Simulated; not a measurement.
Perturbing LiBH4

Base: an entry of the Crystallography Open Database (COD), its atoms then relaxed with PBE in this cell.

```
Li B H
1.0
     6.44940    0.00000    0.00000
     0.00000    2.65350    2.64595
     0.00000   -2.65350    2.64595
Li B H
2 2 8
Direct
  0.00000 0.99834 0.99834
  0.50000 0.99834 0.99834
  0.25000 0.48443 0.01743
  0.75000 0.01743 0.48443
  0.25000 0.75377 0.19559
  0.75000 0.19559 0.75377
  0.09661 0.47145 0.82556
  0.90339 0.82556 0.47145
  0.40339 0.47145 0.82556
  0.59661 0.82556 0.47145
  0.25000 0.25076 0.23973
  0.75000 0.23973 0.25076
```

Sites (sets of like atoms) are named by element and the number of their first atom in this list.

Computed with an electronic-structure code: DFT, PBE, plane waves and PAW (field gradients read without the response of the frozen cores, which leaves them typically 4 to 6 % off), scalar-relativistic, 420 eV cutoff, Γ-centred 5×7×7 k-points, Fermi–Dirac smearing 0.02 eV.

Gradients in 10²¹ V/m²:

```csv
site,atoms,V_zz base,η base,V_zz variant,η variant
Li1,1,-0.035,0.16,-0.045,0.05
Li2,2,-0.035,0.16,-0.024,0.50
B,"3, 4",0.26,0.73,0.26,0.74
H5,"5, 6",1.83,0.12,1.83,0.12
H7,"7, 8",1.70,0.14,1.77,0.13
H9,"9, 10",1.70,0.14,1.63,0.16
H11,"11, 12",1.82,0.07,1.82,0.07
```

**Question.** Which change was made?
A. xy engineering shear strain of +2 %, ions at fixed fractional positions
B. volume scaled by 0.95, ions at fixed fractional positions
C. atom 9 (H) moved by 0.10 Å along (0.047, -0.088, 0.004) Å
D. xy engineering shear strain of -3 %, ions at fixed fractional positions

**Answer.** A. It leaves 7 symmetry-distinct sites where the base has 5; another option leaves as many, so the size and sign of the changes have to decide. The largest change of V_zz is on H7, from 1.70 to 1.77. In per cent, |V_zz| changes by -4 to +4 on H (all sites that start above 0.5).

The lattice is static: at room temperature BH₄ may turn and average the couplings of its hydrogen.

Run times: 5 timed runs behind this (inputs of 12 atoms) needed 5.1 to 14 s of wall time each (median 9.6 s), on one thread of Intel Xeon 6975P-C (Granite Rapids). Launch command: `dft run input.yaml --threads 1 --pin off --max-ram 3072MiB --backend cpu --events-out ev --progress --plain --runs-dir out`. The hosts were shared, and the program was a development build.
